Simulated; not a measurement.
# FeO2 under changes of volume

One of the cells (12.715 Å³/atom); the others are scaled copies at fixed shape and fractional positions:

```
Fe O
1.0
     1.49585    0.86363    4.92114
    -1.49585    0.86363    4.92114
     0.00000   -1.72726    4.92114
Fe O
1 2
Direct
  0.50000 0.50000 0.50000
  0.23208 0.23208 0.23208
  0.76792 0.76792 0.76792
```

The cell comes from a database or a generator and needn't be the stable form of this composition.

| Quantity | Value |
| --- | --- |
| Program | unnamed code |
| Functional | LDA |
| Potentials or basis | built-in PAW |
| Cutoff | 420 eV (not typed: the program's choice for these potentials) |
| k mesh | 10 × 10 × 10 |
| Occupations | fermi-dirac, width 0.05 eV |
| Spin | collinear spin, ferromagnetic start |
| Starting moments | [3.0, 0.0, 0.0] μB |

```csv
volume (Å³/atom),energy over the lowest point (meV/atom),pressure (GPa),largest force (eV/Å)
11.952,0.00,-23.9,1.465
12.206,39.84,-26.1,1.668
12.461,?,?,?
12.715,128.68,-29.5,2.018
12.969,176.75,-30.9,2.168
13.224,226.88,-32.0,2.304
13.478,278.65,-33.0,2.427
```

Task: What does the run at 12.461 Å³/atom give?

Result: Energy over the lowest point 82.86 meV/atom; pressure -27.9 GPa; largest force 1.851 eV/Å.

Worked out: A Birch-Murnaghan fit of order 3 (a polynomial in V^(-2/3)) to the other rows has no minimum within the range. It gives 83.00 meV/atom at 12.461 Å³/atom, against the run's 82.86, and -dE/dV = -28.0 GPa, against -27.9.

Energies are extrapolated to zero smearing.

Caveats: a cell with one magnetic atom can't hold antiferromagnetic order, which such compounds often take; the PAW data sets come from PBE, with cores solved anew for the run's functional, which leaves a small shift of forces and pressure; forces of over 1 eV/Å show positions far from the minimum, so gaps and moduli don't describe the material at rest.

Run times: 7 timed runs behind this (LDA single point; inputs of 3 atoms) needed 3.8 to 4.7 s of wall time each (median 4.3 s), on 2 threads of Intel Xeon 6975P-C (Granite Rapids). Launch command: `dft run input.yaml --threads 2 --pin off --max-ram 5632MiB --backend cpu --events-out ev --progress --plain --runs-dir out`. The hosts were shared, so the times are rough. The program was a development build.
